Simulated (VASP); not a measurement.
A run of VASP 6.6.1:

INCAR

```
SYSTEM = SnS
PREC = Accurate
ENCUT = 520
EDIFF = 1E-7
ISMEAR = -1
SIGMA = 0.05
LREAL = .False.
LASPH = .True.
NELM = 80
ALGO = Normal
ISIF = 2
LWAVE = .False.
LCHARG = .False.
GGA = PE
NBANDS = 17
```

The input KPOINTS:

```
regular mesh
0
Gamma
  8 8 8
  0 0 0
```

Contents of POSCAR:

```
SnS
1.0
    0.0000000000      2.9000000000      2.9000000000
    2.9000000000      0.0000000000      2.9000000000
    2.9000000000      2.9000000000      0.0000000000
Sn S
1 1
Direct
    0.5071720000      0.5029090000      0.4996910000
   -0.0037280000      0.0118650000     -0.0006810000
```

Potentials or basis: VASP PAW PBE potentials, release 64 (Sn_d, S).

Run with:

```sh
$ cat potpaw_PBE.64/Sn_d/POTCAR potpaw_PBE.64/S/POTCAR > POTCAR
$ mpirun -np 1 vasp_std > vasp.out
```

Hardware: 1 thread of Intel(R) Xeon(R) Platinum 8488C (Sapphire Rapids), with other jobs on the host.

Question: Estimate the wall time of this run.

Answer: It took 2.6 min on 1 thread of Intel(R) Xeon(R) Platinum 8488C (Sapphire Rapids), on a shared host, peak memory 0.34 GiB. Counts: scf iterations 13, k points 260.
